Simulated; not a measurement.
**ZrB across functionals**

```
Zr B
1.0
     0.00000    2.32500    2.32500
     2.32500    0.00000    2.32500
     2.32500    2.32500    0.00000
Zr B
1 1
Direct
  0.00000 0.00000 0.00000
  0.50000 0.50000 0.50000
```

Atom numbers follow the list: Zr1, B2.

The geometry is COD entry 9008776, unchecked; take it as a test cell.

Spin polarisation is left out, and whether a magnetic state lies lower isn't shown here.

One fixed cell is solved with several functionals by full-potential LAPW, scalar-relativistically. A positive pressure means that the functional wants a larger cell.

Numerical set-up: a Γ-centred 14×14×14 k mesh, Fermi–Dirac smearing of 0.05 eV, basis error target 0.25 meV/atom, no spin polarisation.

```json
{"setting": "PBE", "P (GPa)": "34.84", "lowest level at Γ above −25 eV, from the valence-band top or, without a gap, the Fermi level (eV)": "-24.50"}
{"setting": "LDA", "P (GPa)": "25.32", "lowest level at Γ above −25 eV, from the valence-band top or, without a gap, the Fermi level (eV)": "-24.41"}
{"setting": "PBEsol", "P (GPa)": "29.42", "lowest level at Γ above −25 eV, from the valence-band top or, without a gap, the Fermi level (eV)": "-24.41"}
{"setting": "r²SCAN", "P (GPa)": "36.64", "lowest level at Γ above −25 eV, from the valence-band top or, without a gap, the Fermi level (eV)": "-8.91"}
```

Cost: 4 timed runs behind this (inputs of 2 atoms) took 20 to 48 s of wall time each, on one thread of Arm Neoverse V1 (where recorded). Launch command of the longest: `dft run input.yaml --threads 1 --pin off --max-ram 2048MiB --backend cpu --events-out ev --progress --plain --runs-dir out`. Some hosts were shared, so the times are rough. The program was a development build.
